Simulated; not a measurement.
Sc:

```
CELL_PARAMETERS angstrom
3.30900 0.00000 0.00000
-1.65450 2.86568 0.00000
0.00000 0.00000 5.27330
ATOMIC_POSITIONS crystal
Sc 0.66667 0.33333 0.75000
Sc 0.33333 0.66667 0.25000
```

Program: an electronic-structure code. Alike in all runs: task band structure; potentials or basis all-electron LAPW, scalar-relativistic; no spin polarisation; cell as given; k mesh 9 × 9 × 5; smearing fermi-dirac 0.05 eV; basis error allowed 0.001 eV/atom.

Task: Order these runs on this cell by their pressure, lowest first.
A. level LDA; cutoff (eV) 168
B. level PBEsol; cutoff (eV) 167
C. level r2SCAN; cutoff (eV) 167

Result: A (-5.3 GPa), B (-2.8 GPa), C (-0.1 GPa).

Timing: 3 timed runs behind this (inputs of 2 atoms) needed 6.4 to 8.4 s of wall time each, on one thread of Arm Neoverse V2. The hosts were shared, and the program was a development build.
